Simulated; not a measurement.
## TiAs: the effect of Hubbard term

TiAs:

```
CELL_PARAMETERS angstrom
3.65000 0.00000 0.00000
-1.82500 3.16099 0.00000
0.00000 0.00000 12.30000
ATOMIC_POSITIONS crystal
As 0.66667 0.33333 0.25000
As 0.33333 0.66667 0.75000
As 0.00000 0.00000 0.50000
As 0.00000 0.00000 0.00000
Ti 0.66667 0.33333 0.87500
Ti 0.33333 0.66667 0.37500
Ti 0.66667 0.33333 0.62500
Ti 0.33333 0.66667 0.12500
```

Alike in all runs:

```yaml
Program: an electronic-structure code
Task: band structure
Functional: PBEsol
Potentials_or_basis: built-in PAW
Cutoff: "420 eV (not typed: the program's choice for these potentials)"
k_mesh: 8 × 8 × 3
Occupations: fermi-dirac, width 0.05 eV
Spin: no spin polarisation
Path: "[[\"G\", \"M\", \"K\", \"G\", \"A\", \"L\", \"H\", \"A\"], [\"L\", \"M\"], [\"K\", \"H\"]]"
Points_for_each_segment_of_the_path: 10
Hubbard_projectors: ortho-atomic (the default)
Double_counting: fll (the default)
```

```tsv
Hubbard term	pressure (GPa)	largest force (eV/Å)
none	-5.9	0.89
Ti d U = 1 eV	-5.0	0.83
Ti d U = 2 eV	-4.1	0.74
Ti d U = 3 eV	-2.9	0.56
Ti d U = 4 eV	-1.1	0.12
Ti d U = 5 eV	1.6	0.40
Ti d U = 6 eV	4.2	0.65
Ti d U = 8 eV	?	?
```

Problem. What does the run with Hubbard term Ti d U = 8 eV give?

Solution. Pressure 10.9 GPa; largest force 0.61 eV/Å.

Worked out: A parabola through the other rows of the pressure, of slope 3.89 GPa per eV there, extrapolates to 11.1 GPa, against the run's 10.9. The largest force follows no smooth curve through the other rows.

Caveats: the PAW data sets come from PBE, with cores solved anew for the run's functional, which leaves a small shift of forces and pressure; U without spin polarisation on a metal has little footing (some runs); the U is typed as a test and isn't derived for this compound (some runs).

Wall-clock times with 8 atoms in the input: PBEsol+U band structure (7 runs), 10 to 15 s each; PBEsol band structure, 12 s. They ran on 4 threads of Arm Neoverse V2. Launch command: `dft run input.yaml --threads 4 --pin off --max-ram 11264MiB --backend cpu --events-out ev --progress --plain --runs-dir out`. The times give a sense of scale, and aren't a controlled comparison. The hosts were shared, so the times are rough. The program was a development build.
